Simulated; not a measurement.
Space group Pm-3m (No. 221). a = 4.027 Å, b = 4.027 Å, c = 4.027 Å, α = 90.00°, β = 90.00°, γ = 90.00°
```tsv
atom	site	symmetry	x	y	z
Mn	3c	4/mm.m	0.0000	0.5000	0.5000
Ag	1a	m-3m	0.0000	0.0000	0.0000
N	1b	m-3m	0.5000	0.5000	0.5000
```

Equation of state of this Mn3AgN structure (not necessarily the ground state), with shape and atoms relaxed at each volume where symmetry leaves them free. It has no gap at any of these volumes. Method: DFT r2SCAN, scalar-relativistic, plane waves, PAW.

Cutoff 500 eV; k points 10×10×10 on the computed 5-atom cell (Γ-centred); Gaussian smearing, width 0.10 eV; collinear spin.

```json
{"V (Å³/atom)": "12.279", "E − E(largest V) (meV/atom)": "3.59", "P (GPa)": "9.33"}
{"V (Å³/atom)": "12.671", "E − E(largest V) (meV/atom)": "-12.39", "P (GPa)": "4.07"}
{"V (Å³/atom)": "13.063", "E − E(largest V) (meV/atom)": "-17.05", "P (GPa)": "0.01"}
{"V (Å³/atom)": "13.455", "E − E(largest V) (meV/atom)": "-12.86", "P (GPa)": "-3.57"}
{"V (Å³/atom)": "13.847", "E − E(largest V) (meV/atom)": "0.00", "P (GPa)": "-6.93"}
```

Question: Fit a third-order Birch–Murnaghan equation to E(V).

Answer: V0 = 13.06 Å³/atom, B0 = 129 GPa, B0' = 3.7.

The state reached may not be the lowest one. The program reads another magnetic order as possibly lower. Moments started parallel, and an antiferromagnetic order may lie lower.

Cost: 5 runs of about 4.3 core-minutes in all, on Intel Xeon 6975P-C (Granite Rapids) (shared hosts).